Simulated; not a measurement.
## Where the states of TiRu lie

Space group Pm-3m (No. 221). a = 3.070 Å, b = 3.070 Å, c = 3.070 Å, α = 90.00°, β = 90.00°, γ = 90.00°
| atom | site | symmetry | x | y | z |
| --- | --- | --- | --- | --- | --- |
| Ti | 1a | m-3m | 0.0000 | 0.0000 | 0.0000 |
| Ru | 1b | m-3m | 0.5000 | 0.5000 | 0.5000 |

The runs use the primitive cell with vectors (3.070, 0.000, 0.000), (0.000, 3.070, 0.000), (0.000, 0.000, 3.070) Å, to which the k mesh refers.

The cell is the one relaxed in the Materials Project (mp-592), not relaxed further here; entries there can be hypothetical.

Computed with DFT, PBEsol, all-electron LAPW, scalar-relativistic.

Settings: a Γ-centred 11×11×11 k mesh, Fermi–Dirac smearing of 0.05 eV, basis error target 0.25 meV/atom, no spin polarisation.

Q: Which of the resolved shells contributes most within 0.3 eV of the Fermi level?

A: Ti 3d, with 51 % of all states there; Ru 4d follows with 27 %.

Q: Where is the centre of the filled Ru 4d states between -14 eV and the top of the filled states?

A: -2.78 eV from the Fermi level.

Q: Tabulate the density of states.

A: States per eV and cell, averaged over 0.6 eV, from -5.8 to 1.2 eV, with energies (bin centres) from the Fermi level; empty bins are left out. The partial columns, the largest 3 alone, are projections on Löwdin-orthogonalised atomic shells (those that the program's projection atoms carry: the occupied ones and, for some elements, an empty d or f shell; other empty shells have no column), summed over atoms of an element. Weights on diffuse s and p shells depend on that basis and aren't pure angular character.
```csv
E (eV),total,Ru 4d,Ti 3d,Ru 5s
-5.6,0.26,0.02,0.01,0.11
-5.0,0.67,0.22,0.08,0.19
-4.4,2.61,1.44,0.53,0.35
-3.8,2.76,1.84,0.62,0.10
-3.2,3.10,2.26,0.66,0.06
-2.6,2.84,2.02,0.70,0.06
-2.0,3.38,2.39,0.72,0.13
-1.4,2.42,1.38,0.70,0.10
-0.8,1.26,0.56,0.42,0.05
-0.2,0.53,0.16,0.23,0.03
0.4,0.70,0.21,0.43,0.02
1.0,4.56,1.49,2.88,0.03
```

Run time: the run behind this (2 atoms in its input) needed 33 s (wall time) on one thread (processor not recorded). Launch command: `dft run input.yaml --threads 1 --pin off --max-ram 2048MiB --backend cpu --events-out ev --progress --plain --runs-dir out`. The program was a development build.
